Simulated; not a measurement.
## ⁷⁵As NMR of the central transition in AsH₆NO₄

Cell: a Materials Project structure (computed, not necessarily an observed phase), atoms as given.

```yaml
crystal:
  lattice:
    - [-3.81626, 3.81626, 4.00515]
    - [3.81626, -3.81626, 4.00515]
    - [3.81626, 3.81626, -4.00515]
  atoms:
    - { symbol: H, position: [0.21158, 0.80749, 0.37306] }
    - { symbol: H, position: [0.31557, 0.44251, 0.90409] }
    - { symbol: H, position: [0.43443, 0.83852, 0.62694] }
    - { symbol: H, position: [0.53842, 0.41148, 0.09591] }
    - { symbol: H, position: [0.16148, 0.78842, 0.59591] }
    - { symbol: H, position: [0.55749, 0.46158, 0.87306] }
    - { symbol: H, position: [0.19251, 0.56557, 0.40409] }
    - { symbol: H, position: [0.58852, 0.68443, 0.12694] }
    - { symbol: H, position: [0.71783, 0.12500, 0.09283] }
    - { symbol: H, position: [0.03217, 0.62500, 0.90717] }
    - { symbol: H, position: [0.37500, 0.28217, 0.40717] }
    - { symbol: H, position: [0.87500, 0.96783, 0.59283] }
    - { symbol: As, position: [0.75000, 0.25000, 0.50000] }
    - { symbol: As, position: [0.00000, 0.00000, 0.00000] }
    - { symbol: N, position: [0.25000, 0.75000, 0.50000] }
    - { symbol: N, position: [0.50000, 0.50000, 0.00000] }
    - { symbol: O, position: [0.70493, 0.27794, 0.24430] }
    - { symbol: O, position: [0.71636, 0.97206, 0.92699] }
    - { symbol: O, position: [0.03364, 0.46064, 0.75570] }
    - { symbol: O, position: [0.04507, 0.78936, 0.07301] }
    - { symbol: O, position: [0.53936, 0.29507, 0.57301] }
    - { symbol: O, position: [0.02794, 0.95493, 0.74430] }
    - { symbol: O, position: [0.72206, 0.96636, 0.42699] }
    - { symbol: O, position: [0.21064, 0.28364, 0.25571] }
```

Atoms are numbered from 1 in the order listed; like atoms form one site, named after its first atom.

Level of theory: DFT, r2SCAN, plane waves and PAW, scalar-relativistic, 500 eV cutoff, Γ-centred 5×5×5 k-points, Fermi–Dirac smearing 0.02 eV.

⁷⁵As has I = 3/2 and Q = 311.0 mb (Pyykkö 2018); at 28.2 T its Larmor frequency is ν₀ = 206.3 MHz. Only the quadrupole interaction is simulated: positions count from each site's isotropic chemical shift, and shift anisotropy, dipolar and J coupling are left out.

Simulated pattern of one As site (static powder, Gaussian broadening 3 kHz):

```json
{"offset (kHz)": "-92.5", "height": "0"}
{"offset (kHz)": "-87.7", "height": "10"}
{"offset (kHz)": "-82.9", "height": "100"}
{"offset (kHz)": "-78.1", "height": "58"}
{"offset (kHz)": "-73.4", "height": "43"}
{"offset (kHz)": "-68.6", "height": "36"}
{"offset (kHz)": "-63.8", "height": "32"}
{"offset (kHz)": "-59.0", "height": "29"}
{"offset (kHz)": "-54.3", "height": "27"}
{"offset (kHz)": "-49.5", "height": "26"}
{"offset (kHz)": "-44.7", "height": "25"}
{"offset (kHz)": "-39.9", "height": "24"}
{"offset (kHz)": "-35.2", "height": "23"}
{"offset (kHz)": "-30.4", "height": "23"}
{"offset (kHz)": "-25.6", "height": "22"}
{"offset (kHz)": "-20.8", "height": "22"}
{"offset (kHz)": "-16.1", "height": "22"}
{"offset (kHz)": "-11.3", "height": "22"}
{"offset (kHz)": "-6.5", "height": "22"}
{"offset (kHz)": "-1.7", "height": "21"}
{"offset (kHz)": "3.0", "height": "17"}
{"offset (kHz)": "7.8", "height": "18"}
{"offset (kHz)": "12.6", "height": "18"}
{"offset (kHz)": "17.4", "height": "19"}
{"offset (kHz)": "22.1", "height": "21"}
{"offset (kHz)": "26.9", "height": "23"}
{"offset (kHz)": "31.7", "height": "26"}
{"offset (kHz)": "36.5", "height": "30"}
{"offset (kHz)": "41.3", "height": "41"}
{"offset (kHz)": "46.0", "height": "71"}
{"offset (kHz)": "50.8", "height": "7"}
{"offset (kHz)": "55.6", "height": "0"}
```

Problem. Which |C_Q| and η does the pattern imply?

Solution. The pattern spans 132 kHz before broadening and its centre of gravity is at -25.3 kHz, which fixes P_Q; the places of the horns and steps fix η. That gives P_Q = 14.4 MHz, |C_Q| = 14.4 MHz and η = 0.00. The sign of C_Q can't be read from the pattern.

An axis of threefold or higher order runs through As, so V_zz lies along it and η is zero.

At this cell the principal stresses reach 5 GPa in size with r2SCAN, which can matter for small gradients. The largest force is 0.9 eV/Å, so the atoms aren't at the calculated equilibrium and relaxing them would move these values.

Timing: the run behind this (24 atoms in its input) took 71 s (wall time) on one thread of Arm Neoverse V2. The command was `dft run input.yaml --threads 1 --pin off --max-ram 2560MiB --backend cpu --events-out ev --progress --plain --runs-dir out`. The host was shared with other jobs. The program was a development build.
